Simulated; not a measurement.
**HgTe: the effect of functional**

The system is HgTe.

```
Hg Te
1.0
     0.00000    3.13702    3.13702
     3.13702    0.00000    3.13702
     3.13702    3.13702    0.00000
Hg Te
1 1
Direct
  0.00000 0.00000 0.00000
  0.50000 0.50000 0.50000
```

Measurements of this composition are mostly on another form, of space group No. 216.

The cell isn't the ideal one: volume scaled by 0.96.

Alike in all runs:

* Program: an electronic-structure code
* Task: single point
* Potentials or basis: all-electron LAPW, scalar-relativistic
* Cutoff: 194 eV (chosen from the basis error)
* Basis error allowed: 0.001 eV/atom
* k mesh: 7 × 7 × 7
* Occupations: fermi-dirac, width 0.05 eV
* Spin: no spin polarisation

```csv
functional,pressure (GPa)
LDA,-7.0
PBEsol,?
r2SCAN,-3.8
```

**Question.** What does the run with functional PBEsol give?

**Answer.** Pressure -5.5 GPa.

Wall time of the runs with 2 atoms in the input: PBEsol single point, 5.5 s; LDA single point, 5.7 s; r2SCAN single point, 8.5 s. They ran on one thread of AMD EPYC 7R43 (Zen 3). This isn't a like-for-like benchmark. The hosts were shared with other jobs. The program was a development build.
